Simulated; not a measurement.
# InGa₃N₄ under pressure

Computed with DFT PBEsol, scalar-relativistic, plane waves, PAW. (420 eV cutoff, 12×12×4 k-mesh, Gaussian smearing of 0.02 eV, no spin polarisation)

The relaxed crystal:

```
CELL_PARAMETERS angstrom
3.26399 0.00000 0.00000
-1.63199 2.82670 0.00000
0.00000 0.00000 10.71344
ATOMIC_POSITIONS crystal
In 0.00000 0.00000 0.99786
Ga 0.66667 0.33333 0.25936
Ga 0.66667 0.33333 0.73802
Ga 0.00000 0.00000 0.49855
N 0.66667 0.33333 0.07984
N 0.66667 0.33333 0.55610
N 0.00000 0.00000 0.31671
N 0.00000 0.00000 0.79536
```

Cell and atoms are relaxed at each pressure within the symmetry of the start, at zero temperature, so transitions that lower the symmetry aren't seen. The k-mesh given is that at zero pressure and may differ at others. a, b and c are the lengths of the cell vectors above. Gaps are Kohn–Sham gaps over the whole zone.

| P (GPa) | V (Å³/atom) | V/V0 | a (Å) | b (Å) | c (Å) |
| --- | --- | --- | --- | --- | --- |
| -1 | 12.43 | 1.006 | 3.271 | 3.271 | 10.733 |
| 0 | 12.36 | 1.000 | 3.264 | 3.264 | 10.713 |
| 1 | 12.28 | 0.994 | 3.257 | 3.257 | 10.695 |
| 4 | 12.08 | 0.978 | 3.239 | 3.239 | 10.641 |
| 12 | 11.61 | 0.940 | 3.193 | 3.193 | 10.521 |
| 25 | 11.01 | 0.891 | 3.133 | 3.133 | 10.364 |

Question: What bulk modulus and pressure derivative fit these points?

Answer: A third-order Birch–Murnaghan fit gives B0 = 169 GPa and B0' = 4.3.

Question: Which cell vector or vectors give way most up to 25 GPa?

Answer: a and b: the changes are a -4.0 %, b -4.0 %, c -3.3 %.

Question: What does pressure do to the gap?

Answer: The gaps are 0.66 eV at -1 GPa, 0.68 eV at 0 GPa, 0.70 eV at 1 GPa, 0.76 eV at 4 GPa, 0.88 eV at 12 GPa, 1.04 eV at 25 GPa.

Time and hardware: 11 of the runs behind this (inputs of 8 atoms) took 9.8 to 57 s of wall time each (median 19 s), on 2 to 4 threads of Arm Neoverse V1 or Intel Xeon 6975P-C (Granite Rapids). For example: PBEsol cell relaxation, 57 s on 4 threads. Launch command of the longest: `dft run input.yaml --threads 4 --pin off --max-ram 9216MiB --backend cpu --events-out ev --progress --plain --runs-dir out`. The hosts were shared with other jobs. The program was a development build.
